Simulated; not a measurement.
# AlRh (Pm-3m) in the unnamed code: notebook

One crystal, AlRh, is run at these levels: PBEsol; tasks: single point, equation of state.

Program: the unnamed code. These are calculated values, not measurements. Logs are shortened: lines on timing, memory, paths and dates and some standing lists are left out, and cuts for length are marked.

### 1 The crystal as given

It takes space group Pm-3m (No. 221, cubic). The conventional cell has a = 2.977 Å, b = 2.977 Å, c = 2.977 Å, α = 90.00°, β = 90.00°, γ = 90.00°. Rh (site symmetry m-3m) has 8 Al at 2.58 Å as nearest neighbours. Around Al (site symmetry m-3m) lie 8 Rh at 2.58 Å.

The cell comes from a database or a generator and needn't be the stable form of this composition.

### 2 Single point, PBEsol, 12.40 Å³/atom (volume scaled by 0.94)

input.yaml reads:

```yaml
crystal:
  lattice:
    - [2.9165437328, 0.0, 0.0]
    - [0.0, 2.9165437328, 0.0]
    - [0.0, 0.0, 2.9165437328]
  atoms:
    - { symbol: Rh, position: [0.5, 0.5, 0.5] }
    - { symbol: Al, position: [0.0, 0.0, 0.0] }
hamiltonian:
  xc: pbesol
  pseudopotentials: { kind: paw, source: jth, xc_functional: pbe }
kpoints:
  mp_grid: { grid: [9, 9, 9] }
scf:
  occupations: { method: fermi_dirac, width: 0.05 }
output:
  forces: true
  stress: true
  eigenvalues: true
```

Potentials or basis: JTH PAW.

The run is started by

```bash
dft run input.yaml --threads 2 --pin off --max-ram 5632MiB --backend cpu --events-out ev --progress --plain --runs-dir out
```

Output:

```text
Warning: the checks of this Rh dataset prove no rule for summing its radial tables, as where they were carried onto another mesh than they were made on, and Gregory's rule is taken, under which a leading mesh point left out moves its sums only by what lay on the interval it spanned. That does not make them correct, and they differ from Quantum ESPRESSO's on this file; a re-export a fraction of a mesh step off can move them. hamiltonian.pseudopotentials.radial_quadrature: simpson_from_first_knot sums it by `pw.x`'s rule; on a PAW file no value gives `pw.x`'s numbers. What more to know: hamiltonian.pseudopotentials.radial_quadrature, in the input reference
Warning: the checks of this Al dataset prove no rule for summing its radial tables, as where they were carried onto another mesh than they were made on, and Gregory's rule is taken, under which a leading mesh point left out moves its sums only by what lay on the interval it spanned. That does not make them correct, and they differ from Quantum ESPRESSO's on this file; a re-export a fraction of a mesh step off can move them. hamiltonian.pseudopotentials.radial_quadrature: simpson_from_first_knot sums it by `pw.x`'s rule; on a PAW file no value gives `pw.x`'s numbers. What more to know: hamiltonian.pseudopotentials.radial_quadrature, in the input reference
Warning: RAYON_NUM_THREADS=2 ignored (pool sized by the plan → 2); use --threads N
Engine: dft, x86_64-unknown-linux-gnu
Pseudopotentials: kind: paw
Pseudopotential: Rh, paw, valence charge 17, recommended cutoff 2100 eV (normal), Rh.paw
Pseudopotential: Al, paw, valence charge 3, recommended cutoff 570 eV (normal), Al.paw
Functional definition: PBEsol
  exchange = pbesol_x
  correlation = pbesol_c
Crystal: 2 atoms, lattice volume = 24.809 Å³
Basis set: ecut = 2100 eV, 5449 PW (Γ), exchange–correlation on 90×90×90 points (8 copies of the dense FFT grid, shifted against one another)
Bands: 14, of which v1, the nominal top of the filled ones, is band 10 counted from 1 (9 counted from 0)
Symmetry: 48 space group operations
Space group: Pm-3m (ITA 221), of the structure as read, at distance tolerance 2.9e-5 Å
k-points: 35 of 729
Non-local potential: Rh, projectors of the file, l = 0: 2, l = 1: 2, l = 2: 2
Non-local potential: Al, projectors of the file, l = 0: 2, l = 1: 2
PAW form: soft (Blöchl's): semilocal exchange-correlation on the pseudo side does not see the compensation charge
PAW frozen core: Rh, regenerated for the run's functional, and the local potential with it (the file was generated under x = pbe(κ = 0.804, μ = 0.2195149727645171), c = pbe(β = 0.06672455060314922))
PAW frozen core: Al, regenerated for the run's functional, and the local potential with it (the file was generated under x = pbe(κ = 0.804, μ = 0.2195149727645171), c = pbe(β = 0.06672455060314922))
PAW one-centre angular grid: Rh, 590 points (default); XC on 64 Gauss nodes
PAW one-centre angular grid: Al, 110 points (default); XC on 64 Gauss nodes
Initial density: superposition of atomic densities (chi_scale 0.1, normalization cell, long waves kept (reshape's long-wave potential 0.00 eV rms))
Initial wavefunctions: pseudopotential atomic-orbital guess
Functional: x = pbesol(κ = 0.804, μ = 0.12345679012345678), c = pbesol(β = 0.046)
SCF iter   1: F=—  HF=-6860.504914 eV  |F-HF|=—  |Δ(HF+E_count)|=         —  Δρ=1.19e-1  dr2=3.88e0  ethr=3.10e-3  ⟨swp⟩=8.4  Hψ=4028  notcnv=0
preconditioner: auto → none  [metal: Δε(μ)=0.105 eV  Ē_g=9.612 eV  σ=0.050 eV  W_gap=0.46  n_scr=6 (ndim 8)  ℏωp=25.8 eV  f_vac=0.003  D(μ)=0.55/eV (n_scr^D=0)  sad-step TF]
SCF iter   2: F=—  HF=-6859.969411 eV  |F-HF|=—  |Δ(HF+E_count)|=   5.36e-1  Δρ=7.08e-2  dr2=1.44e0  ethr=3.10e-3  ⟨swp⟩=3.0  Hψ=1064  notcnv=0
SCF iter   3: F=—  HF=-6859.640652 eV  |F-HF|=—  |Δ(HF+E_count)|=   3.29e-1  Δρ=6.30e-3  dr2=1.22e-2  ethr=3.10e-3  ⟨swp⟩=2.0  Hψ=802  notcnv=0
SCF iter   4: F=—  HF=-6859.638849 eV  |F-HF|=—  |Δ(HF+E_count)|=   1.80e-3  Δρ=1.25e-3  dr2=3.97e-4  ethr=6.12e-5  ⟨swp⟩=2.7  Hψ=1030  notcnv=0  defer=1
SCF iter   5: F=—  HF=-6859.638783 eV  |F-HF|=—  |Δ(HF+E_count)|=   6.58e-5  Δρ=1.17e-4  dr2=3.40e-6  ethr=1.98e-6  ⟨swp⟩=2.2  Hψ=668  notcnv=0  defer=1
SCF iter   6: F=—  HF=-6859.638760 eV  |F-HF|=—  |Δ(HF+E_count)|=   2.34e-5  Δρ=2.12e-5  dr2=1.13e-7  ethr=1.70e-8  ⟨swp⟩=2.7  Hψ=848  notcnv=0  defer=1
SCF iter   7: F=-6859.638760 eV  HF=-6859.638760 eV  |F-HF|=1.83e-9  |Δ(HF+E_count)|=   2.60e-8  Δρ=2.84e-6  dr2=2.15e-9  ethr=5.00e-10  ⟨swp⟩=6.9  Hψ=2772  notcnv=0
SCF 1 converged in 7 iterations: F = -6859.638760 eV  dr2 = 2.15e-9
SCF converged after 7 iterations
Free energy (F): -6859.638760 eV
Harris-Foulkes:  -6859.638760 eV  (|F-HF|=1.83e-9)
Internal energy: -6859.636737 eV  (E = F + TS)
E sigma→0 (E₀):  -6859.637748 eV
Entropy (-TS):   -0.002023 eV (-1.012 meV/atom)
Fermi energy:    18.529285 eV
--- Per-component energies (eV) ---
  E_band       = -120.170797
  E_kinetic    = 441.414961
  E_local      = -2407.928553  (includes V_loc(G=0)·N_el)
  E_nonlocal   = 830.747408
  E_hartree    = 755.282925
  E_xc         = -171.607549
  E_vxc        = -216.649744  (∫ρ·V_xc dr)
  E_paw        = -4018.664353  (= ΣΔE_a)
  E_vpaw       = -278.318226  (= ΣTr[D̂ρ^β])
  E_aug_tail   = 0.000025  (compensation charges beyond the density's cutoff)
  E_ewald      = -2289.176328
  E_core_change = 0.294728  (= ΣΔE_core)
  E_smearing   = -0.002023  (= −TS)
  E_closure    = -0.000000  (closes the sum)
  Σ components = -6859.638760   (vs F -6859.638760, Δ=0.00e0)
--- Forces (eV/Å), atoms counted from 1 ---
  atom   1  Rh     0.00000000     0.00000000    -0.00000000
  atom   2  Al    -0.00000000    -0.00000000    -0.00000000
  max |Σ_I F_I| component: 2.08e-29 eV/Å
--- Stress (GPa, compression-positive) ---
       13.647342       0.000000       0.000000
        0.000000      13.647342       0.000000
        0.000000       0.000000      13.647342
  P = ⅓ Tr σ = 13.6473 GPa (136.473 kbar)
--- Band table (eV; the first three rows and the last of 35) ---
  k-point 0: bands = ["-60.3805", "-28.2734", "-28.2734", "-28.2734", "7.2295", "13.1269", "13.1269", "16.7505", "16.7505", "16.7505", "23.8083", "23.8083", "23.8083", "28.4333"]
  k-point 1: bands = ["-60.3789", "-28.2958", "-28.2715", "-28.2715", "7.4752", "13.2062", "13.2166", "16.5017", "16.5017", "16.7771", "22.6215", "24.2507", "24.2507", "27.9706"]
  k-point 2: bands = ["-60.3747", "-28.3523", "-28.2668", "-28.2668", "8.1845", "13.3410", "13.4174", "15.9571", "15.9571", "16.8454", "20.7294", "25.3747", "25.3747", "26.9139"]
  k-point 34: bands = ["-60.3402", "-28.4158", "-28.4154", "-28.4154", "12.1184", "12.3190", "12.3190", "17.7574", "17.7574", "20.2590", "21.0189", "21.6640", "21.6640", "26.0018"]
```

Wall time 4.4 s (2 threads of AMD EPYC 7R43 (Zen 3), shared host); peak memory 0.48 GiB.

What came out:

```yaml
Free_energy: -6859.6388 eV
Pressure: 13.6 GPa
Band_gap_on_the_k_mesh: none (metal or under the smearing width)
```

### 3 Single point, PBEsol, 12.67 Å³/atom (volume scaled by 0.96)

input.yaml: that of step 2 with these lines changed.

```diff
@@ -2,5 +2,5 @@
   lattice:
-    - [2.9165437328, 0.0, 0.0]
-    - [0.0, 2.9165437328, 0.0]
-    - [0.0, 0.0, 2.9165437328]
+    - [2.9370834499, 0.0, 0.0]
+    - [0.0, 2.9370834499, 0.0]
+    - [0.0, 0.0, 2.9370834499]
   atoms:
```

Potentials or basis: JTH PAW.

The run is started by

```bash
dft run input.yaml --threads 2 --pin off --max-ram 5632MiB --backend cpu --events-out ev --progress --plain --runs-dir out
```

It took 5.3 s on 2 threads of AMD EPYC 7R43 (Zen 3), shared host; peak memory 0.52 GiB.

The run converged. Its results:

```
Free energy            : -6859.6745 eV
Pressure               : 8.1 GPa
Band gap on the k mesh : none (metal or under the smearing width)
```

### 4 Single point, PBEsol, 12.93 Å³/atom (volume scaled by 0.98)

input.yaml: that of step 3 with these lines changed.

```diff
@@ -2,5 +2,5 @@
   lattice:
-    - [2.9370834499, 0.0, 0.0]
-    - [0.0, 2.9370834499, 0.0]
-    - [0.0, 0.0, 2.9370834499]
+    - [2.9573398379, 0.0, 0.0]
+    - [0.0, 2.9573398379, 0.0]
+    - [0.0, 0.0, 2.9573398379]
   atoms:
```

The run is started by

```bash
dft run input.yaml --threads 2 --pin off --max-ram 5632MiB --backend cpu --events-out ev --progress --plain --runs-dir out
```

Run time: 5.2 s. Hardware: 2 threads of AMD EPYC 7R43 (Zen 3), shared host; peak memory 0.48 GiB.

Results (log left out):

```yaml
Free_energy: -6859.6930 eV
Pressure: 3.2 GPa
Band_gap_on_the_k_mesh: none (metal or under the smearing width)
```

### 5 Single point, PBEsol, 13.20 Å³/atom

input.yaml: that of step 4 with these lines changed.

```diff
@@ -2,5 +2,5 @@
   lattice:
-    - [2.9573398379, 0.0, 0.0]
-    - [0.0, 2.9573398379, 0.0]
-    - [0.0, 0.0, 2.9573398379]
+    - [2.97732247, 0.0, 0.0]
+    - [0.0, 2.97732247, 0.0]
+    - [0.0, 0.0, 2.97732247]
   atoms:
```

The run is started by

```bash
dft run input.yaml --threads 2 --pin off --max-ram 5632MiB --backend cpu --events-out ev --progress --plain --runs-dir out
```

Run time: 6 s. Hardware: 2 threads of AMD EPYC 7R43 (Zen 3), shared host; peak memory 0.5 GiB.

It converged, with:

| Property | Result |
| --- | --- |
| Free energy | -6859.6962 eV |
| Pressure | -1.2 GPa |
| Band gap on the k mesh | none (metal or under the smearing width) |

### 6 Single point, PBEsol, 13.46 Å³/atom (volume scaled by 1.02)

input.yaml: that of step 5 with these lines changed.

```diff
@@ -2,5 +2,5 @@
   lattice:
-    - [2.97732247, 0.0, 0.0]
-    - [0.0, 2.97732247, 0.0]
-    - [0.0, 0.0, 2.97732247]
+    - [2.997040412, 0.0, 0.0]
+    - [0.0, 2.997040412, 0.0]
+    - [0.0, 0.0, 2.997040412]
   atoms:
@@ -19 +19,5 @@
   eigenvalues: true
+  write_density: true
+  write_potential: true
+  elf: true
+  volumetric_format: npy
```

Potentials or basis: JTH PAW.

The run is started by

```bash
dft run input.yaml --threads 2 --pin off --max-ram 5632MiB --backend cpu --events-out ev --progress --plain --runs-dir out
```

Wall time 7.2 s (2 threads of AMD EPYC 7R43 (Zen 3), shared host); peak memory 0.53 GiB.

Results (log left out):

```
Free energy            : -6859.6856 eV
Pressure               : -5.1 GPa
Band gap on the k mesh : none (metal or under the smearing width)
```

### 7 Single point, PBEsol, 13.72 Å³/atom (volume scaled by 1.04)

input.yaml: that of step 6 with these lines changed.

```diff
@@ -2,5 +2,5 @@
   lattice:
-    - [2.997040412, 0.0, 0.0]
-    - [0.0, 2.997040412, 0.0]
-    - [0.0, 0.0, 2.997040412]
+    - [3.0165022587, 0.0, 0.0]
+    - [0.0, 3.0165022587, 0.0]
+    - [0.0, 0.0, 3.0165022587]
   atoms:
@@ -19,5 +19 @@
   eigenvalues: true
-  write_density: true
-  write_potential: true
-  elf: true
-  volumetric_format: npy
```

The run is started by

```bash
dft run input.yaml --threads 2 --pin off --max-ram 5632MiB --backend cpu --events-out ev --progress --plain --runs-dir out
```

Run time: 5.7 s. Hardware: 2 threads of AMD EPYC 7R43 (Zen 3), shared host; peak memory 0.53 GiB.

The run converged. Its results:

| Property | Result |
| --- | --- |
| Free energy | -6859.6627 eV |
| Pressure | -8.7 GPa |
| Band gap on the k mesh | none (metal or under the smearing width) |

### 8 Single point, PBEsol, 13.99 Å³/atom (volume scaled by 1.06)

input.yaml: that of step 7 with these lines changed.

```diff
@@ -2,5 +2,5 @@
   lattice:
-    - [3.0165022587, 0.0, 0.0]
-    - [0.0, 3.0165022587, 0.0]
-    - [0.0, 0.0, 3.0165022587]
+    - [3.0357161669, 0.0, 0.0]
+    - [0.0, 3.0357161669, 0.0]
+    - [0.0, 0.0, 3.0357161669]
   atoms:
```

The run is started by

```bash
dft run input.yaml --threads 2 --pin off --max-ram 5632MiB --backend cpu --events-out ev --progress --plain --runs-dir out
```

Wall time 6.2 s (2 threads of AMD EPYC 7R43 (Zen 3), shared host); peak memory 0.54 GiB.

The run converged. Its results:

| Property | Result |
| --- | --- |
| Free energy | -6859.6289 eV |
| Pressure | -11.8 GPa |
| Band gap on the k mesh | none (metal or under the smearing width) |

### 9 Equation of state, PBEsol

Potentials or basis: JTH PAW.

No new run: the results of the series are fitted here.

Results:

- Equilibrium volume: 13.12 Å³/atom
- Bulk modulus: 214 GPa
- Pressure derivative of the bulk modulus: 4.5

Energy against volume, from the lowest point:
| volume (Å³/atom) | energy (meV/atom) |
| --- | --- |
| 12.404 | 28.71 |
| 12.668 | 10.85 |
| 12.932 | 1.58 |
| 13.196 | 0.00 |
| 13.460 | 5.29 |
| 13.724 | 16.73 |
| 13.988 | 33.66 |
